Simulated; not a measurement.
InGaP2 under changes of volume

One of the cells (23.615 Å³/atom); the others are scaled copies at fixed shape and fractional positions:

```
CELL_PARAMETERS angstrom
2.02737 1.17050 6.63434
-2.02737 1.17050 6.63434
0.00000 -2.34101 6.63434
ATOMIC_POSITIONS crystal
In 0.49975 0.49975 0.49975
Ga 0.99978 0.99978 0.99978
P 0.37004 0.37004 0.37004
P 0.88043 0.88043 0.88043
```

The cell comes from a database or a generator and needn't be the stable form of this composition.

| Quantity | Value |
| --- | --- |
| Program | unnamed code |
| Functional | r2SCAN |
| Potentials or basis | built-in PAW |
| Cutoff | 500 eV (not typed: the program's choice for these potentials) |
| k mesh | 8 × 8 × 8 |
| Occupations | fermi-dirac, width 0.05 eV |
| Spin | no spin polarisation |

```tsv
volume (Å³/atom)	energy over the lowest point (meV/atom)	pressure (GPa)	gap on the mesh (eV)	largest force (eV/Å)
22.198	6.63	2.9	1.29	0.142
22.671	0.81	1.1	1.18	0.102
23.143	0.00	-0.5	1.06	0.065
23.615	3.65	-1.9	0.95	0.048
24.088	11.30	-3.2	0.83	0.074
24.560	?	?	?	?
25.032	36.86	-5.4	0.61	0.123
```

Task: What does the run at 24.560 Å³/atom give?

Result: Energy over the lowest point 22.50 meV/atom; pressure -4.4 GPa; gap on the mesh 0.72 eV; largest force 0.099 eV/Å.

Worked out: A Birch-Murnaghan fit of order 3 (a polynomial in V^(-2/3)) to the other rows has its minimum at 22.99 Å³/atom with B0 = V·E''(V) = 76 GPa and B' = 4.5 at fixed shape and positions, which overstates the stiffness. It gives 22.49 meV/atom at 24.560 Å³/atom, against the run's 22.50, and -dE/dV = -4.4 GPa, against -4.4. A straight line through the other rows of the gap, of slope -5.69 eV per unit of ln V (its deformation potential), gives 0.72 eV, against the run's 0.72.

Energies are extrapolated to zero smearing.

Caveats: spin-orbit coupling is left out, which moves the levels of the heavy elements; the PAW data sets come from PBE, with cores solved anew for the run's functional, which leaves a small shift of forces and pressure.

A mesh can miss the band edges.

Cost: 7 timed runs behind this (r2SCAN single point; inputs of 4 atoms) took 12 to 15 s of wall time each (median 13 s), on 2 threads of AMD EPYC 7R13 (Zen 3). Launch command: `dft run input.yaml --threads 2 --pin off --max-ram 5632MiB --backend cpu --events-out ev --progress --plain --runs-dir out`. The hosts were shared, and the program was a development build.
